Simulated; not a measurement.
# CuCl$_{2}$

```
Cu Cl
1.0
     3.45190   -1.64975    0.00000
     3.45190    1.64975    0.00000
    -3.26775    0.00000    5.77461
Cu Cl
1 2
Direct
  0.00000 0.00000 0.00000
  0.72460 0.72460 0.22940
  0.27540 0.27540 0.77060
```

Atoms are numbered in the order listed.

The cell is COD entry 9001506, as deposited and not checked against the literature; nothing was relaxed.

Levels of theory: DFT, PBE, all-electron LAPW, scalar-relativistic; DFT, PBE, PAW with the program's default frozen-core files, scalar-relativistic.

For LAPW: a Γ-centred 14×14×7 k mesh, Fermi–Dirac smearing of 0.03 eV, basis error target 0.5 meV/atom, no spin polarisation. PAW takes a cutoff of 420 eV at this cell. The runs share mesh, smearing and spin set-up. Values come from LAPW unless marked.

```yaml
Pressure_at_this_cell: 23.7 kbar
Band_gap: "none: with an odd electron count and no spin polarisation the bands can't all be full, a metal in this set-up (spin order or a larger cell could open a gap)"
Stress_xx_yy_zz_compression_positive: 2.44, 2.03, 2.64 GPa
Largest_force: 0.289 eV/Å on Cl2
Density_of_states_at_the_Fermi_level_0.2_eV_bin: 3.66 states/eV per cell
Löwdin_charges_with_0.16_e_of_the_cell_spilling_out_of_the_atomic_basis_so_their_sizes_and_signs_hang_on_that_basis: Cu1 0.88, Cl2 -0.36 e
Bader_charges_from_the_PAW_run: Cu1 +0.87, Cl2 -0.43 e
Volume_per_atom: 21.92 Å³
```

Of two timed runs behind this (inputs of 3 atoms), the shorter needed 50 s of wall time and the longer 3.7 min, on one thread (processor not recorded). The program was a development build.
